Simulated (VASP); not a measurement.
Ga2CoS4:

```
Ga Co S
1.0
    -2.64599    2.64599    5.25685
     2.64599   -2.64599    5.25685
     2.64599    2.64599   -5.25685
Ga Co S
2 1 4
Direct
  0.25000 0.75000 0.50000
  0.50000 0.50000 0.00000
  0.00000 0.00000 0.00000
  0.63281 0.12513 0.01147
  0.37866 0.36719 0.49232
  0.87487 0.88634 0.50768
  0.11366 0.62134 0.98853
```

The cell comes from a database or a generator and needn't be the stable form of this composition.

| Item | Value |
| --- | --- |
| Program | VASP 6.6.1 |
| Task | relaxation of cell and atoms |
| Functional | BLYP |
| Potentials or basis | VASP PAW PBE potentials, release 64 (Ga_d, Co, S) |
| Cutoff | 600 eV |
| k mesh | 5 × 5 × 5 |
| Occupations | fermi-dirac, width 0.05 eV |
| Spin | collinear spin, ferromagnetic start |
| Starting moments | [0.0, 0.0, 2.0, 0.0, 0.0, 0.0, 0.0] μB |

At the start: pressure 3.9 GPa; volume 21.03 Å³/atom.

Where does the relaxation end?

Over 12 steps the energy falls by 15.5 meV/atom and the volume is 22.53 Å³/atom (+7.1 %); space group I-4 (No. 82, to 0.05 Å); moment 3.00 μB per cell.

The path:
| step | energy change (eV) | largest force (eV/Å) | pressure (GPa) | volume (Å³) |
| --- | --- | --- | --- | --- |
| 1 | 0.0000 | 0.1694 | 3.87 | 147.22 |
| 2 | -0.0828 | 0.2589 | -1.11 | 158.30 |
| 3 | -0.0944 | 0.1616 | 0.06 | 155.26 |
| 4 | -0.0987 | 0.1290 | 0.05 | 155.64 |
| 5 | -0.1049 | 0.0758 | 0.04 | 156.47 |
| 6 | -0.1026 | 0.1579 | 0.03 | 158.15 |
| 7 | -0.1063 | 0.0812 | 0.03 | 157.10 |
| 8 | -0.1081 | 0.0389 | -0.01 | 157.49 |
| 9 | -0.1085 | 0.0171 | -0.04 | 157.75 |
| 10 | -0.1086 | 0.0162 | -0.05 | 157.81 |
| 11 | -0.1086 | 0.0072 | 0.07 | 157.55 |
| 12 | -0.1086 | 0.0076 | 0.01 | 157.68 |

Final structure:
```xyz
7
Lattice="-2.7107 2.7107 5.3646 2.7107 -2.7107 5.3646 2.7107 2.7107 -5.3646" Properties=species:S:1:pos:R:3 pbc="T T T"
Ga    2.7107    0.0000    2.6823
Ga    0.0000    0.0000    5.3646
Co    0.0000    0.0000    0.0000
S    -1.3633    1.3772    4.0205
S     1.3335    1.3474    1.3441
S     1.3772    1.3633    6.7087
S     4.0740    1.3335   -1.3441
```

Caveat: the PAW data sets were made with another functional, which shifts forces and pressure a little; a cell with one magnetic atom can't hold antiferromagnetic order, which such compounds often take.

Cost: the BLYP cell relaxation behind this (7 atoms in its input) needed 51 min of wall time on one MPI rank of Intel Xeon 6975P-C (Granite Rapids). The command was `mpirun -np 1 vasp_std > vasp.out`. The host was shared with other jobs.
